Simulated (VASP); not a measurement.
# KTiS2: equation of state with PBE

KTiS2:

```
Ti K S
1.0
     1.83128    1.05729    7.29687
    -1.83128    1.05729    7.29687
     0.00000   -2.11458    7.29687
Ti K S
1 1 2
Direct
  0.00000 0.00000 0.00000
  0.50000 0.50000 0.50000
  0.27053 0.27053 0.27053
  0.72947 0.72947 0.72947
```

The cell comes from a database or a generator and needn't be the stable form of this composition.

| Quantity | Value |
| --- | --- |
| Program | VASP 6.6.1 |
| Task | equation of state |
| Functional | PBE |
| Potentials or basis | VASP PAW PBE potentials, release 64 (Ti_sv, K_sv, S) |
| Cutoff | 520 eV |
| k mesh | 9 × 9 × 9 |
| Occupations | fermi-dirac, width 0.05 eV |
| Spin | no spin polarisation |
| Further INCAR settings | ALGO = Normal; EDIFF = 1e-07; NBANDS = 24 |

```
Equilibrium volume                        : 20.90 Å³/atom
Bulk modulus at fixed shape and positions : 68 GPa
Pressure derivative of the bulk modulus   : 4.3
```

Energy against volume, from the lowest point:
```tsv
volume (Å³/atom)	energy (meV/atom)
19.921	10.39
20.344	3.10
20.768	0.00
21.192	0.66
21.616	4.70
22.040	11.78
22.464	21.58
```

All runs of the series together: 39 min on 1 thread of Intel(R) Xeon(R) 6975P-C (Granite Rapids) (shared host).

Caveat: the cell was scaled at fixed shape and fractional positions, which overstates the stiffness of a crystal with free parameters, most of all of layers and chains.
